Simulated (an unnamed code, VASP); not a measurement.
**One calculation of HfB, two programs**

INCAR

```
ALGO = Normal
EDIFF = 1E-6
EDIFFG = -0.02
ENCUT = 600
GGA = PS
IBRION = 2
ISIF = 3
ISMEAR = -1
LASPH = T
LCHARG = F
LREAL = F
LWAVE = F
NELM = 100
NSW = 80
PREC = Accurate
SIGMA = 0.15
```

File KPOINTS:

```
k-points
0
Gamma
  10 10 10
```

Contents of POSCAR:

```
HfB
1.0
    0.0000000000      2.2787799567      2.2787799567
    2.2787799567      0.0000000000      2.2787799567
    2.2787799567      2.2787799567      0.0000000000
Hf B
1 1
Direct
    0.5000000000      0.5000000000      0.5000000000
    0.0000000000      0.0000000000      0.0000000000
```

The input input.yaml:

```yaml
crystal:
  lattice:
    - [0.0, 2.2787799567, 2.2787799567]
    - [2.2787799567, 0.0, 2.2787799567]
    - [2.2787799567, 2.2787799567, 0.0]
  atoms:
    - { symbol: Hf, position: [0.5, 0.5, 0.5] }
    - { symbol: B, position: [0.0, 0.0, 0.0] }
kpoints:
  mp_grid: { grid: [10, 10, 10] }
scf:
  occupations: { method: fermi_dirac, width: 0.15 }
hamiltonian:
  xc: pbesol
  pseudopotentials: { kind: all_electron, lapw: { basis_error: 0.001 } }
output:
  forces: true
  stress: true
relax:
  f_tol: 0.02
  max_steps: 60
  cell: {}
```

Change from the starting cell: volume scaled by 0.96.

Alike in both runs: task relaxation of cell and atoms; functional PBEsol; k mesh 10 × 10 × 10; occupations fermi-dirac, width 0.15 eV; no spin polarisation.

```csv
,VASP,unnamed code
version,VASP 6.6.1,unnamed code
potentials or method,"VASP PAW PBE potentials, release 64 (Hf_pv, B)","all-electron LAPW, scalar-relativistic"
plane-wave cutoff (eV),600,see its input
```

The unnamed code gave:

```
relaxed volume (Å³/atom)                                     : 13.74
relaxed cell length with the largest relative difference (Å) : 3.387
energy change over the relaxation (meV/atom)                 : -186
```

Question: Estimate VASP's values.

Answer: Relaxed volume (Å³/atom): 13.78; relaxed cell length with the largest relative difference (Å): 3.390; energy change over the relaxation (meV/atom): -195.

The unnamed code ran all-electron here, so the differences hold the error of VASP's frozen core and of both bases.

Caveats: the volume moved by over 15 % (VASP); the PAW data sets were made with another functional, which shifts forces and pressure a little (VASP). The runs have no spin-orbit coupling, so splittings on Hf are missing. Zero-point motion and thermal expansion aren't in these numbers.

Time and hardware:

|  | VASP | unnamed code |
| --- | --- | --- |
| wall time | not given | 19 s |
| run on | 1 core | 1 thread |
| processor | Intel Xeon 6975P-C (Granite Rapids) | Intel Xeon 6975P-C (Granite Rapids) |
| launch command | `mpirun -np 1 vasp_std > vasp.out` | `dft run input.yaml --threads 1 --pin off --max-ram 2560MiB --backend cpu --events-out ev --progress --plain --runs-dir out` |

Each time is that of a single run on a host shared with other jobs, which can slow it. The unnamed code's time covers its whole relaxation, of 5 steps. The unnamed code was a development build.
